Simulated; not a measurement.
## LiHfSe2: computed properties

Method: DFT PBE, scalar-relativistic, plane waves, PAW.

Cutoff 420 eV; k points 15×15×6 on the computed 4-atom cell (Γ-centred); Gaussian smearing, width 0.10 eV; no spin polarisation.

The structure is relaxed at this level of theory with its symmetry kept. Whether it is the stable form of this composition wasn't checked.

Space group P-3m1 (No. 164). a = 3.715 Å, b = 3.715 Å, c = 6.673 Å, α = 90.00°, β = 90.00°, γ = 120.00°
| atom | site | symmetry | x | y | z |
| --- | --- | --- | --- | --- | --- |
| Li | 1b | -3m. | 0.0000 | 0.0000 | 0.5000 |
| Hf | 1a | -3m. | 0.0000 | 0.0000 | 0.0000 |
| Se | 2d | 3m. | 0.3333 | 0.6667 | 0.2492 |

```json
{
  "Space group": "P-3m1 (No. 164)",
  "Volume per atom": "19.94 Å³",
  "Formation energy from the elements' standard states (uncorrected)": "-1.292 eV/atom",
  "Kohn–Sham band gap": "none (metal)",
  "Density of states at the Fermi level": "1.43 states/eV per cell",
  "Löwdin character within 0.5 eV of the Fermi level": "Hf 5d 75 %, Se 4p 16 %, unprojected 5 %",
  "Bulk modulus": "53 GPa",
  "Its pressure derivative": "4.6",
  "Bader charges (e)": "Li (1 in the cell) 0.88, Hf (1 in the cell) 1.72, Se (2 in the cell) -1.30"
}
```

Spin-orbit coupling is left out, which matters for the bands of heavy elements. Spin polarisation was left out, and a magnetic state may lie lower.

Timing: 12 of the runs behind this took 3.3 s to 2 min of wall time each (median 90 s), on one thread (processor not recorded). Among them: PBE fixed-volume relaxation (7 runs), 82 s to 2 min each; PBE single point, 1.7 min; PBE cell relaxation, 1.8 min. Each time covers all that its run computed. The program was a development build.
